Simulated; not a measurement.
## Regular-solution view of (Ge,Sn) in the structure of Ge

These are results of DFT PBEsol, scalar-relativistic, plane waves, PAW, not measurements. Settings: 420 eV cutoff, 10×10×10 k-mesh, Gaussian smearing of 0.10 eV, no spin polarisation.

The relaxed crystal:

```
Ge
1.0
     0.00000    2.83743   -2.83743
     5.67485    0.00000    0.00000
    -2.83743   -5.67485   -2.83743
Ge
6
Cartesian
  2.8374 0.0000 0.0000
  2.8374 -2.8374 -2.8374
  0.0000 0.0000 -2.8374
  1.4187 -1.4187 -4.2561
  4.2561 -1.4187 -1.4187
  1.4187 1.4187 -1.4187
```

Sn takes some of the 6 Ge sites (atoms counted from 1 above); cell and atoms relax within the symmetry of each ordered start. Mixing energies are taken at zero smearing, per mixed site, over the two end members in this structure (Fd-3m (227); 22.84 and 34.98 Å³/atom), which needn't be the usual structure of either.

The lowest cell of each fraction:

```tsv
x(Sn)	sites with Sn	ΔH (meV/site)
0.167	4	25.0
0.333	2 6	33.8
0.500	1 2 3	30.0
0.833	1 2 4 5 6	20.4
```

Question: Read these as a regular solution, ΔH = Ω x(1 − x). What Ω does each fraction give, and does one Ω describe them?

Answer:
```
x(Sn) x(1 − x)  Ω (meV) ideal entropy (k_B/site)
0.167    0.1389      180                     0.451
0.333    0.2222      152                     0.637
0.500    0.2500      120                     0.693
0.833    0.1389      147                     0.451
```

A least-squares fit gives Ω = 142 meV. The values spread by 60 meV, so the parabola is a rough summary: ordered cells differ in their arrangement as well as their fraction, and the curve can be lopsided.

Question: What does that say about mixing at finite temperature?

Answer: Ω > 0 means a miscibility gap at low temperature. With ideal entropy the free energy Ωx(1 − x) + k_BT[x ln x + (1 − x) ln(1 − x)] loses its double well at T_c = Ω/2k_B = 820 K. At 1000 K the spinodal, x(1 − x) = k_BT/2Ω, has no solution, so the solution is stable at all fractions. The end members differ by 15.3 % in mean lattice spacing, so strain energy is a likely large part of Ω. The estimate takes small ordered cells for a random alloy and leaves out vibrations, short-range order, melting and other structures, so it gives a scale, not a phase diagram.

Cost: 8 runs of about 24 core-minutes in all, on AMD EPYC 9R45 (Zen 5) (shared hosts).